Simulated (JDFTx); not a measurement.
# CrN in JDFTx: convergence with n bands

Input of the first run (n bands 12); the others differ in this setting and in those tied to it:

File CrN.in:

```
lattice \
    5.0489431749    -2.5244715875     0.0000000000 \
    0.0000000000     4.3725130518     0.0000000000 \
    0.0000000000     0.0000000000     4.8734961122
coords-type Lattice
ion Cr     0.6666666667     0.3333333333     0.5000000000 1
ion N      0.3333333333     0.6666666667     0.0000000000 1

ion-species pseudo/Cr.upf
ion-species pseudo/N.upf
elec-cutoff 47 376
elec-ex-corr gga-PBEsol
kpoint-folding 9 9 8
elec-smearing Fermi 0.0018374661
elec-n-bands 12
spintype z-spin
initial-magnetic-moments Cr 3
elec-initial-magnetization 3 no
electronic-SCF nIterations 100 energyDiffThreshold 1e-09
electronic-minimize nIterations 30 energyDiffThreshold 1e-7
converge-empty-states yes
forces-output-coords Cartesian

dump-name run.$VAR
dump End Ecomponents EigStats BandEigs Kpoints Forces Stress
```

Potentials or basis: PseudoDojo-SR-PBEsol-0.4.1-standard with smoothed tails.

The run is started by

```sh
$ jdftx -c 1 -i CrN.in -o CrN.out
```

The cell comes from a database or a generator and needn't be the stable form of this composition.

Hardware: 1 thread of Intel(R) Xeon(R) 6975P-C (Granite Rapids), with other jobs on the host.

The values tried are 11, 12, 13, 14, 16, 20, 26, loosest first. From which on does the absolute moment stay within 0.02 μB of the tightest run that finished?

From 16 on.

```
n bands  energy less the tightest run, at zero smearing (meV/atom)  absolute moment (μB)  SCF cycles  CPU time (s)  peak memory (GiB)
     11                                              not converged                     -           -             -                  -
     12                                                       0.02                  0.11          53           140               0.16
     13                                                       0.30                  0.00          26            84               0.17
     14                                                       0.30                  0.00          19            69               0.17
     16                                                       0.00                  0.11          11            62               0.17
     20                                                       0.00                  0.11          13            73               0.18
     26                                                       0.00                  0.11          12            86               0.21
```

Against the tightest run, the energy stays within 1 meV/atom from 12 on. The tightest run that finished is the yardstick and may itself not be fully converged.
